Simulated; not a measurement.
# ZrBr: levels along high-symmetry lines

```
Zr Br
1.0
     1.75155    1.01126    9.35700
    -1.75155    1.01126    9.35700
     0.00000   -2.02252    9.35700
Zr Br
2 2
Direct
  0.20920 0.20920 0.20920
  0.79080 0.79080 0.79080
  0.39170 0.39170 0.39170
  0.60830 0.60830 0.60830
```

Atom numbers follow the list: Zr1, Zr2, Br3, Br4.

The cell is COD entry 4343762, as deposited and not checked against the literature; nothing was relaxed.

Level of theory: DFT, PBE, all-electron LAPW, scalar-relativistic.

Sampling and basis: a Γ-centred 10×10×10 k mesh, Fermi–Dirac smearing of 0.02 eV, basis error target 0.5 meV/atom, no spin polarisation.

Points in fractions of the reciprocal vectors of this cell: Γ (0, 0, 0), T (0.5, 0.5, 0.5), H2 (0.826, 0.174, 0.5), H0 (0.5, -0.174, 0.174), L (0.5, 0, 0), S0 (0.337, -0.337, 0), S2 (0.663, 0, 0.337), F (0.5, 0, 0.5). The path joins them by straight lines in the order Γ–T–H2–H0–L–Γ–S0–S2–F; legs that retrace an earlier one aren't tabulated. Energies are in eV from the Fermi level.

Problem. Is there a gap?

Solution. None at this level of theory (metallic, semimetallic, or a small gap that the functional closes).

Problem. List the levels between -5 and 4 eV at the symmetry points.

Solution. 
Γ: -3.79 (×2), -3.62 (×2), -2.63, -1.43, 0.26 (×2), 0.59, 0.88 (×2), 1.63 (×2), 3.09 (×2), 3.48
T: -3.72 (×2), -3.69 (×2), -1.97, -1.88, 0.24 (×2), 0.61, 0.92 (×2), 1.63 (×2), 3.06, 3.10 (×2)
H2: -1.74, -1.06, -1.05, 0.95, 1.34, 1.91, 2.41, 2.69, 2.75
H0: -1.74, -1.06, -1.05, 0.95, 1.34, 1.91, 2.41, 2.69, 2.75
L: -4.47, -4.40, -2.06, -1.26, -1.17, -0.01, 1.01, 2.93, 3.17, 3.26, 3.37, 3.63, 3.73
S0: -1.74, -1.06, -1.05, 0.96, 1.33, 1.92, 2.41, 2.69, 2.72
S2: -1.74, -1.06, -1.05, 0.96, 1.33, 1.92, 2.41, 2.69, 2.72
F: -4.55, -4.31, -2.21, -1.15, -1.03, 0.01, 0.93, 3.04, 3.17, 3.24, 3.30, 3.78

Time and hardware: the run behind this (4 atoms in its input) took 1.8 min on one thread (processor not recorded). The command was `dft run input.yaml --threads 1 --pin off --max-ram 3072MiB --backend cpu --events-out ev --progress --plain --runs-dir out`. The program was a development build.
